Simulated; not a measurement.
A 5-atom cell of CaZn2As2 started from a crystallographic database, relaxed with r2SCAN in a PAW code: the symmetry is P-3m1 (No. 164, trigonal); conventional cell a = 4.147 Å, c = 6.988 Å, 20.82 Å³ an atom. Around Ca lie 6 As at 3.00 Å; around Zn lie 4 As at 2.51–2.59 Å; around As lie 4 Zn at 2.51–2.59 Å and 3 Ca at 3.00 Å. The primitive cell holds 5 atoms in 104.08 Å³. No spin polarisation and no zero-point or thermal motion.

Computed values: PBE gives a gap of 0.45 eV and PBE0 (25 % exact exchange) 1.89 eV; one over PBE's mean ε∞ is 0.077. HSE06 (6×6×2) gives a least gap of 1.28 eV, direct.

What is the density?
The cell holds 1 Ca, 2 Zn, 2 As: M = 1×40.078 + 2×65.380 + 2×74.922 = 320.68 u in V = 104.08 Å³. ρ = 1.66054 × M/V = 1.66054 × 320.68/104.08 = 5.116 g/cm³, for the static r2SCAN lattice.

Taking the gap as linear in the share of unscreened exchange, estimate the gap of the hybrid whose share is 1/ε∞.
The slope is (1.89 − 0.45)/0.25 = 5.76 eV per unit share, so E_g ≈ 0.45 + 5.76 × 0.077 = 0.89 eV. The run with that share gives 0.87 eV (6×6×2 mesh), -0.02 eV from the straight line.

At what wavelength does absorption set in by HSE06, excitons left aside?
λ = 1239.84 eV nm/E: 969 nm for the least gap. That lies in the infrared.

The runs are scalar-relativistic, without spin-orbit coupling.

The meshes of the hybrids are coarse, so their gaps aren't converged to the digits shown.

Cost: 8 timed runs behind this (inputs of 5 atoms) took 5.8 s to 1.9 min of wall time each (median 31 s), on 2 threads of AMD EPYC 7R13 (Zen 3), plus one NVIDIA H100 GPU for 4 of the runs. Of these: PBE relaxation, 8.3 s on 2 threads; PBE0 single point, 41 s on one NVIDIA H100 GPU, with 2 threads. This isn't a like-for-like benchmark. The hosts were shared with other jobs. The program was a development build.
